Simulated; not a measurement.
Here is a calculation.

The input input.yaml:

```yaml
crystal:
  lattice:
    - [2.8214747274, 0.0, 0.0]
    - [-1.4107373637, 2.44346879, 0.0]
    - [0.0, 0.0, 4.527088]
  atoms:
    - { symbol: Pt, position: [0.3333333333, 0.6666666667, 0.5] }
    - { symbol: Mo, position: [0.6666666667, 0.3333333333, 0.0] }
kpoints:
  mp_grid: { grid: [11, 11, 6] }
scf:
  occupations: { method: fermi_dirac, width: 0.05 }
hamiltonian:
  xc: pbesol
  pseudopotentials: { kind: all_electron, lapw: { basis_error: 0.001 } }
output:
  forces: true
  stress: true
  eigenvalues: true
  populations: true
```

Potentials or basis: all-electron LAPW, scalar-relativistic.

Run with:

```sh
$ dft run input.yaml --threads 1 --pin off --max-ram 3072MiB --backend cpu --events-out ev --progress --plain --runs-dir out
```

Question: What does it give for the band gap on the k mesh?

Answer: None (metal or under the smearing width).

Question: Estimate the pressure.

Answer: -10.9 GPa.

Stress tensor (GPa, compression positive):
```
-11.13   0.00   0.00
  0.00 -11.13   0.00
  0.00   0.00 -10.39
```

The run has no spin-orbit coupling, so splittings on Pt are missing.

Run time: the PBEsol single point behind this (2 atoms in its input) needed 48 s of wall time on one thread of Arm Neoverse V2, with a peak memory of 0.4 GiB. The host was shared with other jobs. The program was a development build.
